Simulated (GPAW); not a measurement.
Runs of GPAW 26.7.0 on Si2Ni. It takes space group Fm-3m (No. 225, cubic). The conventional cell has a = 5.406 Å, b = 5.406 Å, c = 5.406 Å, α = 90.00°, β = 90.00°, γ = 90.00°. Around Ni (site symmetry m-3m) lie 8 Si at 2.34 Å. Si (site symmetry -43m) is surrounded by 4 Ni at 2.34 Å. 

| task | level | potentials or basis | spin | U | cell | k mesh | cutoff (eV) | smearing | U projector left unscaled | older calculator (legacy_gpaw) | maxiter | k mesh for the DOS | dos width | grid spacing | other keys | gap on the mesh (eV) | pressure (GPa) | moment (μB) |
| --- | --- | --- | --- | --- | --- | --- | --- | --- | --- | --- | --- | --- | --- | --- | --- | --- | --- | --- |
| density of states | RPBE+D3(BJ)+U | the program's PAW data sets (release 1.2.1) made for this functional, lcao:dzp | collinear, ferromagnetic start | Ni d U = 6.2 eV | as given | 7 × 7 × 7 | - | fermi-dirac 0.05 eV | no | yes | 100 | 10 × 10 × 10 | 0.1 eV | 0.16 Å | several, not listed | none | - | 0.00 |
| density of states | PBE+D4+U | GPAW PAW data sets (gpaw-data 1.2.1), other valence, pw | collinear, ferromagnetic start | Ni d U = 6.2 eV | volume scaled by 0.92 | 9 × 9 × 9 | 600 | fermi-dirac 0.1 eV | no | - | 80 | 13 × 13 × 13 | 0 eV | - | several, not listed | none | 10.6 | 0.00 |
| single point | WC | PAW data sets generated in the run's folder for this functional, pw | collinear, random start | - | as given | 9 × 9 × 9 | 600 | fermi-dirac 0.05 eV | - | - | 150 | - | - | - | - | none | (a) | 0.00 |
| relaxation of cell and atoms | WC+U | PAW data sets generated in the run's folder for this functional, pw | off | Ni d U = 6.2 eV | relaxed to 20 GPa | 7 × 7 × 7 | 600 | fermi-dirac 0.05 eV | no | - | 150 | - | - | - | - | none | 20.0 | - |

Problem. Fill in the values left out.

Solution. (a) 0.9.

Caveats: the U is typed as a test and isn't derived for this compound (some runs); pairwise dispersion overbinds metals, which lowers pressure and volume (some runs); the stock nickel data set gives pressures a few GPa off other programs (some runs); the basis of atomic orbitals isn't converged, which shifts pressures, moduli and gaps (some runs); the real-space grid changes only in steps as the cell moves (some runs); U without spin polarisation on a metal has little footing (some runs).

A gap of «none» marks a metal or a gap under the smearing width.

The runs don't all hold the same shells in valence.

Cost: 4 timed runs behind this (inputs of 3 atoms) took 50 s to 21 min of wall time each, on one thread of Intel Xeon Platinum 8375C (Ice Lake). Among them: WC single point, 50 s; WC+U cell relaxation, 70 s. This isn't a like-for-like benchmark. The hosts were shared, so the times are rough.
